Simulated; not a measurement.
**From the elastic tensor of Ni3Ge to moduli and sound speeds**

The calculation used DFT PBE, scalar-relativistic, plane waves, PAW. Cutoff 420 eV, 12×12×12 k-points (Γ-centred), Fermi-Dirac smearing of 0.15 eV. No spin polarisation.

Symmetry: Pm-3m, No. 221, cubic system. The conventional cell has a = 3.580 Å, b = 3.580 Å, c = 3.580 Å, α = 90.00°, β = 90.00°, γ = 90.00°. Around Ni (site symmetry 4/mmm) lie 8 Ni at 2.53 Å and 4 Ge at 2.53 Å. Ge (site symmetry m-3m) is surrounded by 12 Ni at 2.53 Å.

In a metal, frequencies and elastic constants depend on the k mesh and the smearing, soft modes and shear constants most. Spin polarisation was left out, and a magnetic state may lie lower.

Relaxed-ion constants (GPa, on the Cartesian axes of the calculation):
C11 = 275.9, C12 = 143.9, C13 = 143.9, C22 = 275.9, C23 = 143.9, C33 = 275.9, C44 = 102.3, C55 = 102.3, C66 = 102.3 GPa; the others vanish.

Density 8.998 g/cm³; 4 atoms in 45.90 Å³.

The values that follow are for a polycrystal of randomly turned grains, by Hill's mean where one number stands.

With S = C⁻¹: B_V = (C11+C22+C33+2(C12+C13+C23))/9, G_V = (C11+C22+C33−C12−C13−C23+3(C44+C55+C66))/15, 1/B_R = S11+S22+S33+2(S12+S13+S23), 15/G_R = 4(S11+S22+S33−S12−S13−S23)+3(S44+S55+S66); Hill is their mean. Then v_l = √((B+4G/3)/ρ), v_t = √(G/ρ), v_m = [(2/v_t³+1/v_l³)/3]^(−1/3) and Θ = (ħ/k_B)·v_m·(6π²n/V)^(1/3) for n atoms in the volume V; E = 9BG/(3B+G), ν = (3B−2G)/(2(3B+G)) and A^U = 5G_V/G_R + B_V/B_R − 6.

- Bulk modulus, Voigt / Reuss / Hill: 187.9 / 187.9 / 187.9 GPa
- Shear modulus, Voigt / Reuss / Hill: 87.8 / 83.9 / 85.8 GPa
- Young's modulus: 223 GPa
- Poisson ratio: 0.302
- Pugh ratio B/G: 2.19 (over 1.75, the rule of thumb for ductile)
- Universal anisotropy index: 0.23
- Longitudinal and transverse sound speeds: 5797 and 3089 m/s
- Debye temperature from the mean sound speed: 456 K

Whether Ni3Ge exists in this form wasn't checked.

Cost: 1 run of about 0.94 core-minutes, on Intel Xeon 6975P-C (Granite Rapids) (shared hosts).

Ni3Ge comes out stiff against compression but much more compliant in shear, as is typical of a close-packed metallic compound. The cubic constants satisfy the Born criteria, so the non-magnetic state computed is stable against small homogeneous strains. C12 (143.9 GPa) lies well above C44 (102.3 GPa). This positive Cauchy pressure points to delocalised, density-dependent metallic cohesion rather than rigid directional bonds, although some Ni d–Ge p hybridisation is to be expected.

C44 also exceeds half the difference between C11 and C12, making the crystal stiffest along the cube diagonals and softest along the cube edges. That is the usual fcc pattern: nearest-neighbour bonds run along the face diagonals and resist a tetragonal distortion less effectively than a shear on the cube planes. The anisotropy is moderate, so the averaged shear modulus is well bounded.

The Pugh ratio of 2.19 doesn't establish ductility in practice, since ordered alloys of this type are often brittle as polycrystals through weak grain-boundary cohesion, which bulk elastic constants don't capture.
